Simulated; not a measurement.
Something may be wrong with this calculation of NdSb.

The input input.yaml:

```yaml
crystal:
  lattice:
    - [0.0, 3.169, 3.169]
    - [3.169, 0.0, 3.169]
    - [3.169, 3.169, 0.0]
  atoms:
    - { symbol: nd, position: [0.0, 0.0, 0.0], spin: 3.0 }
    - { symbol: Sb, position: [0.5, 0.5, 0.5] }
hamiltonian:
  xc: pbe
  pseudopotentials: { kind: paw }
magnetization:
  spin_polarized: true
kpoints:
  mp_grid: { grid: [4, 4, 4] }
scf:
  occupations: { method: fermi_dirac, width: 0.05 }
  max_iter: 75
output:
  forces: true
  stress: true
  eigenvalues: true
```

Potentials or basis: built-in PAW.

Command:

```console
$ dft run input.yaml --threads 2 --pin off --max-ram 5632MiB --backend cpu --events-out ev --progress --plain --runs-dir out
```

Output:

```text
Error: YAML parse error: error: line 7 column 17: `nd` is not an element symbol (H … Og, case-exact)
 --> <input>:7:17
  |
5 |     - [3.169, 3.169, 0.0]
6 |   atoms:
7 |     - { symbol: nd, position: [0.0, 0.0, 0.0], spin: 3.0 }
  |                 ^ `nd` is not an element symbol (H … Og, case-exact)
8 |     - { symbol: Sb, position: [0.5, 0.5, 0.5] }
9 | hamiltonian:
  |
```

**Question.** How did it end, and where is the flaw?

**Answer.** The input was rejected before any iteration. The input holds a flaw that was put in on purpose: an unknown element (crystal.atoms[0].symbol = nd).

Timing: the run behind this (2 atoms in its input) lasted 0.02 s of wall time on 2 threads of Arm Neoverse V2. The host was shared, so the time is rough. The program was a development build.
